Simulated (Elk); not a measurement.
# ZnO (zincite) (P6_3mc) in Elk: settings compared

One crystal, ZnO (zincite), is run at these levels: LDA, TB-mBJ; tasks: band structure.

Everything below comes from runs of Elk 11.2.3 (patched build). Logs are shortened: lines on timing, memory, paths and dates and some standing lists are left out, and cuts for length are marked.

**What was measured.**

From “Electronic structure of alkaline earth and post-transition metal oxides”, 2009, arxiv:0908.1581, for a bulk crystal of ZnO: band gap 3.37 eV.

The results are compared with them further down.

## (1) Starting point

The structure is hexagonal, space group P6_3mc (No. 186). Conventional cell: a = 3.249 Å, b = 3.249 Å, c = 5.206 Å, α = 90.00°, β = 90.00°, γ = 120.00°. Zn (site symmetry 3m) has 4 O at 1.97 to 1.98 Å as nearest neighbours. O (site symmetry 3m) is surrounded by 4 Zn at 1.97 to 1.98 Å.

## (2) Band structure, LDA

File elk.in:

```
tasks
  0
  21

xctype
  3

rgkmax
  8.0

gmaxvr
  14.0

lmaxapw
  10

lmaxo
  10

nrmtscf
  1.5

nempty
  8

epspot
  1e-06

epsengy
  1e-05

maxscl
  120

stype
  3

swidth
  0.001837466

tforce
  .true.

plot1d
  8 80
  0.0 0.0 0.0
  0.5 0.0 0.0
  0.3333333333 0.3333333333 0.0
  0.0 0.0 0.0
  0.0 0.0 0.5
  0.5 0.0 0.5
  0.3333333333 0.3333333333 0.5
  0.0 0.0 0.5

sppath
  './'

avec
  6.14030221456 0.00000000000 0.00000000000
  -3.07015110728 5.31765770468 0.00000000000
  0.00000000000 0.00000000000 9.83736429450

atoms
  2
  'Zn.in'
  2
  0.6666666667 0.3333333333 0.0000000000   0.000 0.000 0.000
  0.3333333333 0.6666666667 0.5000000000   0.000 0.000 0.000
  'O.in'
  2
  0.3333333333 0.6666666667 0.8790100000   0.000 0.000 0.000
  0.6666666667 0.3333333333 0.3790100000   0.000 0.000 0.000

ngridk
  9 9 5
```

File Zn.in:

```
 'Zn'                                       : spsymb
 'zinc'                                     : spname
  -30.0000                                  : spzn
   119233.3130                              : spmass
  0.365148E-06    1.9800    37.9880    500    : rminsp, rmt, rmaxsp, nrmt
  10                                        : nstsp
   1   0   1   2.00000  T                   : nsp, lsp, ksp, occsp, spcore
   2   0   1   2.00000  T
   2   1   1   2.00000  T
   2   1   2   4.00000  T
   3   0   1   2.00000  T
   3   1   1   2.00000  F
   3   1   2   4.00000  F
   3   2   2   4.00000  F
   3   2   3   6.00000  F
   4   0   1   2.00000  F
   1                                        : apword
    0.1500   0  F                           : apwe0, apwdm, apwve
   0                                        : nlx
   5                                        : nlorb
   0   2                                    : lorbl, lorbord
    0.1500   0  F                           : lorbe0, lorbdm, lorbve
    0.1500   1  F
   1   2                                    : lorbl, lorbord
    0.1500   0  F                           : lorbe0, lorbdm, lorbve
    0.1500   1  F
   2   2                                    : lorbl, lorbord
    0.1500   0  F                           : lorbe0, lorbdm, lorbve
    0.1500   1  F
   1   2                                    : lorbl, lorbord
    0.1500   0  F                           : lorbe0, lorbdm, lorbve
   -3.0221   0  T
   2   2                                    : lorbl, lorbord
    0.1500   0  F                           : lorbe0, lorbdm, lorbve
   -0.3778   0  T
```

File O.in:

```
 'O'                                        : spsymb
 'oxygen'                                   : spname
  -8.00000                                  : spzn
   29165.12205                              : spmass
  0.707107E-06    1.4900    30.4661    300    : rminsp, rmt, rmaxsp, nrmt
   4                                        : nstsp
   1   0   1   2.00000  T                   : nsp, lsp, ksp, occsp, spcore
   2   0   1   2.00000  F
   2   1   1   2.00000  F
   2   1   2   2.00000  F
   1                                        : apword
    0.1500   0  F                           : apwe0, apwdm, apwve
   0                                        : nlx
   3                                        : nlorb
   0   2                                    : lorbl, lorbord
    0.1500   0  F                           : lorbe0, lorbdm, lorbve
    0.1500   1  F
   1   2                                    : lorbl, lorbord
    0.1500   0  F                           : lorbe0, lorbdm, lorbve
    0.1500   1  F
   0   2                                    : lorbl, lorbord
    0.1500   0  F                           : lorbe0, lorbdm, lorbve
   -0.8727   0  T
```

Potentials or basis: APW+lo.

Run with:

```bash
> OMP_NUM_THREADS=8 elk
```

INFO.OUT:

```text
┌─────────────────────────┐
│ Elk code version 11.2.3 │
└─────────────────────────┘

All units are atomic (Hartree, Bohr, etc.)

┌─────────────────────────────────────────────────┐
│ Ground-state run starting from atomic densities │
└─────────────────────────────────────────────────┘

Lattice vectors :
   6.140302215       0.000000000       0.000000000
  -3.070151107       5.317657705       0.000000000
   0.000000000       0.000000000       9.837364295

Reciprocal lattice vectors :
   1.023269717      0.5907850464      -0.000000000
   0.000000000       1.181570093       0.000000000
   0.000000000      -0.000000000      0.6387061736

Unit cell volume      :    321.2098686
Brillouin zone volume :   0.7722372121

Muffin-tin inner radius fraction :   0.1000000000E-01

Nuclei treated as point charges

Species : 1 (Zn)
 parameters loaded from : Zn.in
 name : zinc
 nuclear charge    :   -30.00000000
 electronic charge :    30.00000000
 atomic mass :    119233.3130
 muffin-tin radius :    1.980000000
 number of radial points in muffin-tin :    749
 inner part over the whole radius :   0.9891850638E-02
 number on inner part of muffin-tin    :    532
 approximate nuclear radius :   0.7484757725E-04
 number of mesh points to nuclear radius :    270
 atomic positions (lattice), magnetic fields (Cartesian) :
  1 :   0.00000000  0.00000000  0.00000000    0.00000000  0.00000000  0.00000000
  2 :   0.66666667  0.33333333  0.50000000    0.00000000  0.00000000  0.00000000

Species : 2 (O)
 parameters loaded from : O.in
 name : oxygen
 nuclear charge    :   -8.000000000
 electronic charge :    8.000000000
 atomic mass :    29165.12205
 muffin-tin radius :    1.490000000
 number of radial points in muffin-tin :    449
 inner part over the whole radius :   0.9950199953E-02
 number on inner part of muffin-tin    :    311
 approximate nuclear radius :   0.5115538663E-04
 number of mesh points to nuclear radius :    141
 atomic positions (lattice), magnetic fields (Cartesian) :
  1 :   0.66666667  0.33333333  0.87901000    0.00000000  0.00000000  0.00000000
  2 :   0.00000000  0.00000000  0.37901000    0.00000000  0.00000000  0.00000000

Total number of atoms per unit cell :    4
Total muffin-tin volume :    92.74267189
 ratio of muffin-tin to unit cell volume :   0.2887292109

Spin treatment :
 spin-unpolarised

Number of Bravais lattice symmetries :   24
Number of crystal symmetries         :   12
Crystal has no inversion symmetry
Complex Hermitian eigensolver will be used

k-point grid :      9     9     5
k-point offset :    0.000000000       0.000000000       0.000000000
k-point set is reduced with full crystal symmetry group
[... 127 lines left out ...]
 core                        :    28.00000000
 valence                     :    48.00000000
 interstitial                :    5.593785417
 muffin-tins (core leakage)
  species : 1 (Zn)
   atom 1                    :    27.93231352     (  0.1050104767E-02)
   atom 2                    :    27.93231352     (  0.1050104767E-02)
  species : 2 (O)
   atom 1                    :    7.270793775     ( -0.4583115776E-06)
   atom 2                    :    7.270793775     ( -0.4583115776E-06)
 total in muffin-tins        :    70.40621458
 total calculated charge     :    75.99791610
 total charge                :    76.00000000
 error                       :   0.2083902037E-02

RMS change in Kohn-Sham potential (target) :   0.2160866752     (  0.1000000000E-05)
Absolute change in total energy (target)   :   0.8962534122     (  0.1000000000E-04)

[... 14 loops left out; their totals and residuals stand in TOTENERGY.OUT and RMSDVS.OUT ...]

┌──────────────────┐
│ Loop number : 17 │
└──────────────────┘

Energies :
 Fermi                       :     0.15911534549611
 sum of occupied eigenvalues :     -2126.9736168639
 electron kinetic            :      3800.0767516735
 core electron kinetic       :      3338.3743756538
 Coulomb                     :     -7382.5508407467
 Coulomb potential           :     -5723.0797739268
 nuclear-nuclear             :     -556.30619951128
 electron-nuclear            :     -7942.5379362382
 Madelung                    :     -4521.0109537833
 xc potential                :     -203.97059461055
 exchange                    :     -147.62931806107
 correlation                 :     -6.4771043375537
 electron entropic           :    -0.21596017255669E-06
 total energy                :     -3736.5805116877
[... 10 lines left out ...]
 core                        :    28.00000000
 valence                     :    48.00000000
 interstitial                :    6.216159937
 muffin-tins (core leakage)
  species : 1 (Zn)
   atom 1                    :    28.12194759     (  0.1019697355E-02)
   atom 2                    :    28.12194759     (  0.1019697355E-02)
  species : 2 (O)
   atom 1                    :    6.769972439     ( -0.4540405842E-06)
   atom 2                    :    6.769972439     ( -0.4540405842E-06)
 total in muffin-tins        :    69.78384006
 total calculated charge     :    75.99797798
 total charge                :    76.00000000
 error                       :   0.2022016063E-02

RMS change in Kohn-Sham potential (target) :   0.4223695036E-08 (  0.1000000000E-05)
Absolute change in total energy (target)   :   0.1684589733E-05 (  0.1000000000E-04)

Convergence targets achieved

┌──────────────────┐
│ Loop number : 18 │
└──────────────────┘

Energies :
 Fermi                       :     0.15911534636478
 sum of occupied eigenvalues :     -2126.9736167919
 electron kinetic            :      3800.0767517808
 core electron kinetic       :      3338.3743756540
 Coulomb                     :     -7382.5508408074
 Coulomb potential           :     -5723.0797740004
 nuclear-nuclear             :     -556.30619951128
 electron-nuclear            :     -7942.5379362827
 Madelung                    :     -4521.0109538072
 xc potential                :     -203.97059457231
 exchange                    :     -147.62931806001
 correlation                 :     -6.4771043374156
 electron entropic           :    -0.21596016748619E-06
 total energy                :     -3736.5805116401
[... 10 lines left out ...]
 core                        :    28.00000000
 valence                     :    48.00000000
 interstitial                :    6.216159945
 muffin-tins (core leakage)
  species : 1 (Zn)
   atom 1                    :    28.12194759     (  0.1019697357E-02)
   atom 2                    :    28.12194759     (  0.1019697357E-02)
  species : 2 (O)
   atom 1                    :    6.769972437     ( -0.4540404599E-06)
   atom 2                    :    6.769972437     ( -0.4540404599E-06)
 total in muffin-tins        :    69.78384006
 total calculated charge     :    75.99797798
 total charge                :    76.00000000
 error                       :   0.2022016067E-02

┌──────────────────────────────┐
│ Self-consistent loop stopped │
└──────────────────────────────┘

Warning : core states of species 1 leak from the muffin-tin :   0.1019697357E-02

Warning : forces by one radial function for each l from d on (see nxlo)

Wrote STATE.OUT

Forces :
 species :    1 (Zn)
  atom :    1
   Hellmann-Feynman          :     0.00000000    0.00000000    0.05550766
   IBS                       :    -0.00000000   -0.00000000   -0.05661252
   total force               :    -0.00000000    0.00000000   -0.00110486
   total magnitude           :     0.00110486
  atom :    2
   Hellmann-Feynman          :     0.00000000   -0.00000000    0.05550766
   IBS                       :    -0.00000000    0.00000000   -0.05661252
   total force               :    -0.00000000   -0.00000000   -0.00110486
   total magnitude           :     0.00110486
 species :    2 (O)
  atom :    1
   Hellmann-Feynman          :    -0.00000000    0.00000000    0.00646936
   IBS                       :     0.00000000   -0.00000000   -0.00536451
   total force               :     0.00000000    0.00000000    0.00110486
   total magnitude           :     0.00110486
  atom :    2
   Hellmann-Feynman          :     0.00000000    0.00000000    0.00646936
   IBS                       :    -0.00000000   -0.00000000   -0.00536451
   total force               :    -0.00000000    0.00000000    0.00110486
   total magnitude           :     0.00110486
```

Run time: 66 s. Hardware: 8 threads of Arm Neoverse V2, shared host; peak memory 0.42 GiB.

Results:

* Free energy: -101677.5355 eV
* Largest force: 0.057 eV/Å
* Band gap on the k mesh: 0.74 eV, direct
* Band gap along the path: 0.74 eV, direct

Forces on the atoms (eV/Å):
```
Zn   0.000  0.000 -0.057
Zn   0.000  0.000 -0.057
O    0.000  0.000  0.057
O    0.000  0.000  0.057
```

Levels at the corners of the path, in eV from the valence-band top:
| point | band 21 | band 22 | band 23 | band 24 | band 25 | band 26 | band 27 | band 28 |
| --- | --- | --- | --- | --- | --- | --- | --- | --- |
| Γ | -0.82 | -0.07 | 0.00 | 0.00 | 0.74 | 5.09 | 8.14 | 12.69 |
| M | -2.87 | -2.30 | -1.30 | -0.83 | 5.68 | 6.73 | 7.48 | 8.34 |
| K | -3.57 | -1.94 | -1.94 | -1.73 | 7.53 | 7.57 | 7.57 | 8.00 |
| Γ | -0.82 | -0.07 | 0.00 | 0.00 | 0.74 | 5.09 | 8.14 | 12.69 |
| A | -0.40 | -0.40 | -0.40 | -0.40 | 3.40 | 3.40 | 9.95 | 9.95 |
| L | -1.52 | -1.52 | -1.36 | -1.36 | 5.60 | 5.60 | 8.30 | 8.30 |
| H | -2.72 | -2.72 | -1.23 | -1.23 | 7.86 | 7.86 | 7.90 | 7.90 |
| A | -0.40 | -0.40 | -0.40 | -0.40 | 3.40 | 3.40 | 9.95 | 9.95 |

Caveat: some core charge leaks from the spheres.

## (3) Band structure, TB-mBJ

Changes to elk.in since step 2:

```diff
@@ -5,3 +5,3 @@
 xctype
-  3
+  100 208 12
 
@@ -25,5 +25,2 @@
 
-epspot
-  1e-06
-
 epsengy
@@ -40,3 +37,9 @@
 
-tforce
+mixtype
+  1
+
+beta0
+  0.15
+
+metagga
   .true.
```

Zn.in is that of step 2.

O.in is that of step 2.

Potentials or basis: APW+lo.

Run with:

```bash
> OMP_NUM_THREADS=8 elk
```

It took 4.2 min on 8 threads of Arm Neoverse V2, shared host; peak memory 1.1 GiB.

The run converged. Its results:

| Quantity | Value |
| --- | --- |
| Band gap on the k mesh | 2.60 eV, direct |
| Band gap along the path | 2.60 eV, direct |

Levels at the corners of the path, in eV from the valence-band top:
```tsv
point	band 22	band 23	band 24	band 25	band 26	band 27
Γ	-0.07	0.00	0.00	2.60	7.33	9.95
M	-2.03	-1.06	-0.74	7.66	8.54	9.41
K	-1.63	-1.63	-1.44	9.49	9.65	9.65
Γ	-0.07	0.00	0.00	2.60	7.33	9.95
A	-0.35	-0.35	-0.35	5.06	5.06	12.24
L	-1.34	-1.20	-1.20	7.59	7.59	10.38
H	-2.25	-1.12	-1.12	9.66	9.66	10.00
A	-0.35	-0.35	-0.35	5.06	5.06	12.24
```

Caveat: this is a model potential without an energy functional, so only levels have meaning; some core charge leaks from the spheres.

## (4) Comparison with measurements

Step 2. Measured gap of ZnO: 3.37 eV (quoted in “Electronic structure of alkaline earth and post-transition metal oxides”, 2009, arxiv:0908.1581). This calculation gives 0.74 eV (-2.63 eV). So large a miss can be the level of theory's own, or it may mean another phase, state or a wrong row. The value is that of LDA, without temperature or zero-point motion. Semilocal functionals fall short of measured gaps as a rule.

Step 3. A measured gap of ZnO is 3.37 eV (quoted in “Electronic structure of alkaline earth and post-transition metal oxides”, 2009, arxiv:0908.1581); the calculated 2.60 eV misses it by -0.77 eV. The value is that of TB-mBJ, without temperature or zero-point motion.
